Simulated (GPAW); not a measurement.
Input of a GPAW 26.7.0 run:

The input run.py:

```python
from ase import Atoms
from ase.dft.bandgap import bandgap
from ase.io import write
from ase.parallel import parprint
from gpaw import GPAW, PW

atoms = Atoms(['P', 'Al'],
              cell=[[0.0, 2.7255, 2.7255],
                    [2.7255, 0.0, 2.7255],
                    [2.7255, 2.7255, 0.0]],
              scaled_positions=[[0.75, 0.75, 0.75],
                                [0.0, 0.0, 0.0]],
              pbc=True)

calc = GPAW(mode=PW(450),
            xc='PBE0',
            kpts={'size': (6, 6, 6), 'gamma': True},
            occupations={'name': 'fermi-dirac', 'width': 0.05},
            nbands=9,
            convergence={'density': 1e-05, 'energy': 1e-05},
            maxiter=60,
            txt='gpaw.txt')
atoms.calc = calc
energy = atoms.get_potential_energy()
forces = atoms.get_forces()
calc.write('gs.gpw')
write('result.traj', atoms)
parprint(f'Energy: {energy:.6f} eV')
parprint('Forces (eV/A):')
parprint(forces.round(4))
parprint('Fermi level:', round(calc.get_fermi_level(), 4), 'eV')
parprint(f'Gap: {bandgap(calc)[0]:.4f} eV, direct: {bandgap(calc, direct=True)[0]:.4f} eV')
```

Potentials or basis: GPAW PAW data sets (gpaw-data 1.2.1), pw.

The run is started by

```console
$ OMP_NUM_THREADS=1 mpirun -n 8 gpaw python run.py
```

(1) Estimate the band gap on the k mesh.

Results:

(1) 2.93 eV, indirect (least direct gap 4.95 eV).

Caveat: the PAW data sets were made with another functional, which shifts forces and pressure a little.

**Measured values to compare with.**

From a printed reference work, data compilation, for a bulk crystal of AlP at 4.2 K: band gap 2.505 eV (indirect).

Measured gap of AlP: 2.505 eV (indirect; 4.2 K; a printed reference work, data compilation). This calculation gives 2.93 eV (+0.43 eV). The value is that of PBE0 on a finite k mesh, which can miss the band edges, without temperature or zero-point motion.

The PBE0 single point behind this (2 atoms in its input) took 4.1 min (wall time) on 8 MPI ranks of Intel Xeon 6975P-C (Granite Rapids). The host was shared with other jobs.
